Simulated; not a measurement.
# Ti₃C₂: how the k-point mesh moves the results

These are results of DFT PBE, scalar-relativistic, plane waves, PAW, not measurements.

```cif
data_structure
_symmetry_space_group_name_H-M 'P 1'
_symmetry_Int_Tables_number 1
_cell_length_a 3.0528
_cell_length_b 3.0227
_cell_length_c 15.0832
_cell_angle_alpha 88.860
_cell_angle_beta 90.922
_cell_angle_gamma 119.523
_cell_volume 121.09
loop_
_atom_site_label
_atom_site_type_symbol
_atom_site_fract_x
_atom_site_fract_y
_atom_site_fract_z
_atom_site_occupancy
Ti1 Ti 0.30343 0.74341 0.83804 1
Ti2 Ti 0.60685 0.27453 0.35370 1
Ti3 Ti 0.65154 0.30436 0.16152 1
Ti4 Ti 0.27614 0.61996 0.65498 1
Ti5 Ti 0.95839 0.03576 0.99448 1
Ti6 Ti 0.99954 0.97885 0.50471 1
C1 C 0.67488 0.30587 0.91114 1
C2 C 0.33573 0.66735 0.41001 1
C3 C 0.66260 0.27395 0.59344 1
C4 C 0.24874 0.63389 0.08191 1
```

The plane-wave cutoff is 420 eV and the occupation rule is Gaussian smearing, 0.1 eV. The spin treatment is unpolarised.

The atoms are held and the k-point mesh is swept. Energies are extrapolated to zero smearing and count from the reference run, 10×10×2. The cell was strained and its atoms displaced at random, so that forces don't vanish. The meshes are Γ-centred. Pressure is positive in compression.

Times are rough; the reference took 43 s on 2 threads of Intel(R) Xeon(R) Processor @ 2.70GHz, with other jobs on the host, peak memory 0.75 GiB.

Tried: 1×1×1, 2×2×1, 4×4×1, 6×6×1, 8×8×2, 10×10×2. From which k-point mesh on does the energy per atom stay within 100, 10 and 1 meV of the reference?

2×2×1 for 100 meV, 4×4×1 for 10 meV, none but the reference for 1 meV. The reference itself isn't shown to be converged. At 4×4×1, where the energy is within 10 meV, force components still miss by up to 0.159 eV/Å, where the largest force is 5.137 eV/Å.

| mesh | ΔE (meV/atom) | P (GPa) | largest change of a force component (eV/Å) | irreducible points | wall time (s) |
| --- | --- | --- | --- | --- | --- |
| 1×1×1 | 468 | 21.92 | 9.762 | 1 | 1.4 |
| 2×2×1 | -35.3 | 9.41 | 0.950 | 4 | 1.5 |
| 4×4×1 | 4.77 | 11.35 | 0.159 | 10 | 3.9 |
| 6×6×1 | 2.89 | 11.42 | 0.153 | 20 | 7.9 |
| 8×8×2 | 2.16 | 11.44 | 0.046 | 68 | 22 |
| 10×10×2 | 0.00 | 11.40 | 0.000 | 104 | 43 |

6 further runs of this set didn't finish or converge.